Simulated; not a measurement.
A plane-wave DFT run (scalar-relativistic PAW potentials unless the input names others): input and command.

```yaml
crystal:
  lattice:
    - [3.9120743054, 0.0, 0.0]
    - [0.0, 3.9120743054, 0.0]
    - [0.0, 0.0, 3.9120743054]
  atoms:
    - { symbol: Fe, position: [0.0, 0.0, 0.0], spin: 3.66 }
    - { symbol: Pt, position: [0.0, 0.5, 0.5], spin: 0.43 }
    - { symbol: Pt, position: [0.5, 0.0, 0.5], spin: 0.43 }
    - { symbol: Pt, position: [0.5, 0.5, 0.0], spin: 0.43 }
basis:
  ecutwfc: "500 eV"
  ecutrho_ratio: 6
kpoints:
  mp_grid: { grid: [12, 12, 12] }
hamiltonian:
  xc: lda
scf:
  occupations: { method: gaussian, width: 0.1 }
output:
  forces: true
  eigenvalues: true
  stress: true
magnetization:
  spin_polarized: true
```

```bash
dft run input.yaml --threads 1 --pin off --max-ram 2560MiB --backend cpu --events-out ev --progress --plain --runs-dir out
```

Abridged log:
```
Basis set: ecut = 500 eV, 1503 PW (Γ)
Bands: 45, of which v1, the nominal top of the filled ones, is band 35 counted from 1 (34 counted from 0)
Symmetry: 48 space group operations
k-points: 84 of 1728
SCF iter   1: F=—  HF=-41155.743571 eV  |F-HF|=—  |Δ(HF+E_count)|=         —  Δρ=4.55e-2 (↑3.98e-2 ↓4.55e-2) dr2=4.37e0  dr2_m=2.75e-2  M=4.341 μB ∫|m|=4.373 μB  β_m=0.30  ethr=3.10e-3  ⟨swp⟩=5.8  Hψ=24719  notcnv=0  defer=52
Mixer restart at iter 1: flushing history
spin=Collinear: Kerker preconditioning applied to the charge; magnetization (m = ρ↑ − ρ↓) channel mixes plain (no charge-response kernel on spin).
SCF iter   2: F=—  HF=-41155.397351 eV  |F-HF|=—  |Δ(HF+E_count)|=   3.46e-1  Δρ=3.28e-2 (↑2.79e-2 ↓3.28e-2) dr2=2.37e0  dr2_m=1.88e-2  M=4.283 μB ∫|m|=4.328 μB  β_m=0.64  ethr=3.10e-3  ⟨swp⟩=2.0  Hψ=9979  notcnv=0  defer=487
SCF iter   3: F=—  HF=-41155.318427 eV  |F-HF|=—  |Δ(HF+E_count)|=   7.89e-2  Δρ=1.12e-2 (↑1.12e-2 ↓8.18e-3) dr2=1.03e-1  dr2_m=3.36e-3  M=4.266 μB ∫|m|=4.351 μB  β_m=0.61  ethr=3.10e-3  ⟨swp⟩=2.6  Hψ=12192  notcnv=0  defer=488
SCF iter   4: F=—  HF=-41155.281084 eV  |F-HF|=—  |Δ(HF+E_count)|=   3.73e-2  Δρ=4.48e-3 (↑4.29e-3 ↓4.48e-3) dr2=6.41e-2  dr2_m=2.24e-4  M=4.227 μB ∫|m|=4.317 μB  β_m=0.64  ethr=1.48e-4  ⟨swp⟩=2.0  Hψ=15468  notcnv=0  defer=503
SCF iter   5: F=—  HF=-41155.275180 eV  |F-HF|=—  |Δ(HF+E_count)|=   5.90e-3  Δρ=4.18e-3 (↑1.82e-3 ↓4.18e-3) dr2=5.62e-3  dr2_m=3.62e-3  M=4.295 μB ∫|m|=4.386 μB  β_m=0.82  ethr=9.15e-5  ⟨swp⟩=1.8  Hψ=8576  notcnv=0  defer=504
SCF iter   6: F=—  HF=-41155.281342 eV  |F-HF|=—  |Δ(HF+E_count)|=   6.16e-3  Δρ=2.29e-3 (↑8.19e-4 ↓2.29e-3) dr2=3.98e-3  dr2_m=4.76e-4  M=4.312 μB ∫|m|=4.404 μB  β_m=0.91  ethr=8.03e-6  ⟨swp⟩=2.1  Hψ=11233  notcnv=0  defer=503
SCF iter   7: F=—  HF=-41155.282417 eV  |F-HF|=—  |Δ(HF+E_count)|=   1.08e-3  Δρ=1.91e-4 (↑1.91e-4 ↓1.84e-4) dr2=5.53e-5  dr2_m=1.45e-6  M=4.307 μB ∫|m|=4.400 μB  β_m=0.96  ethr=5.69e-6  ⟨swp⟩=2.0  Hψ=12502  notcnv=0  defer=503
SCF iter   8: F=—  HF=-41155.282447 eV  |F-HF|=—  |Δ(HF+E_count)|=   2.94e-5  Δρ=8.62e-5 (↑3.58e-5 ↓8.62e-5) dr2=9.50e-6  dr2_m=9.24e-7  M=4.308 μB ∫|m|=4.401 μB  β_m=0.98  ethr=7.90e-8  ⟨swp⟩=2.0  Hψ=13331  notcnv=0  defer=503
SCF iter   9: F=—  HF=-41155.282446 eV  |F-HF|=—  |Δ(HF+E_count)|=   5.98e-7  Δρ=1.16e-5 (↑1.16e-5 ↓1.14e-5) dr2=3.43e-7  dr2_m=7.34e-9  M=4.308 μB ∫|m|=4.401 μB  β_m=0.99  ethr=1.36e-8  ⟨swp⟩=1.0  Hψ=7562  notcnv=0  defer=503
SCF iter  10: F=—  HF=-41155.282446 eV  |F-HF|=—  |Δ(HF+E_count)|=   8.52e-8  Δρ=1.46e-5 (↑3.09e-6 ↓1.46e-5) dr2=1.95e-7  dr2_m=2.86e-8  M=4.308 μB ∫|m|=4.401 μB  β_m=0.99  ethr=4.90e-10  ⟨swp⟩=2.0  Hψ=10749  notcnv=0  defer=503
SCF iter  11: F=—  HF=-41155.282446 eV  |F-HF|=—  |Δ(HF+E_count)|=   2.49e-9  Δρ=4.51e-6 (↑1.51e-6 ↓4.51e-6) dr2=2.36e-8  dr2_m=1.44e-9  M=4.308 μB ∫|m|=4.401 μB  β_m=1.00  ethr=2.79e-10  ⟨swp⟩=1.4  Hψ=7853  notcnv=0  defer=503
SCF iter  12: F=-41155.282446 eV  HF=-41155.282446 eV  |F-HF|=5.32e-8  |Δ(HF+E_count)|=  4.07e-10  Δρ=7.69e-6 (↑1.34e-6 ↓7.69e-6) dr2=5.68e-8  dr2_m=6.93e-9  M=4.308 μB ∫|m|=4.401 μB  ethr=3.37e-11  ⟨swp⟩=7.6  Hψ=28613  notcnv=0
SCF 1 converged in 12 iterations: F = -41155.282446 eV  dr2 = 5.68e-8
SCF converged after 12 iterations
Magnetization: 4.3084 μB (37.1542 up, 32.8458 down)
Absolute magnetization: 4.4016 μB (∫|ρ↑−ρ↓|, with the PAW one-centre terms)
Spin contamination: 0.0961 ħ² per cell (⟨S²⟩ above its minimum at these occupations)
Per-site moments (μB) at R_I (Å): [(3.23992390, 1.14107988), (0.35906647, 1.14107988), (0.35906647, 1.14107988), (0.35906647, 1.14107988)]
Free energy (F): -41155.282446 eV
Harris-Foulkes:  -41155.282446 eV  (|F-HF|=5.32e-8)
Internal energy: -41155.256968 eV  (E = F + TS)
E sigma→0 (E₀):  -41155.269707 eV
Entropy (-TS):   -0.025478 eV (-6.369 meV/atom)
Fermi energy:    20.847208 eV
--- Forces (eV/Å), atoms counted from 1 ---
  atom   1  Fe     0.00000000     0.00000000     0.00000000
  atom   2  Pt     0.00000000     0.00000000     0.00000000
  atom   3  Pt     0.00000000     0.00000000     0.00000000
  atom   4  Pt     0.00000000     0.00000000     0.00000000
--- Stress (GPa, compression-positive) ---
      -15.227377       0.000000       0.000000
        0.000000     -15.227377       0.000000
        0.000000       0.000000     -15.227377
  P = ⅓ Tr σ = -15.2274 GPa (-152.274 kbar)
```

Apart from outputs and empty bands, the input differs from a reference run on usual settings in basis.ecutrho_ratio: not typed → 6; basis.ecutwfc: 420 → "500 eV". The reference, at the same geometry (not necessarily relaxed), gave pressure -15.22 GPa, largest force 0.000 eV/Å, no gap on the mesh. This run converged in 12 SCF iterations (reference: 12) with an energy at zero smearing 1.08 meV/atom below the reference's, pressure -15.23 GPa, largest force 0.000 eV/Å, no gap on the mesh.

The run took 11 s on 1 thread of AMD EPYC 9R45 96-Core Processor (Zen 5), with other jobs on the host, peak memory 0.73 GiB.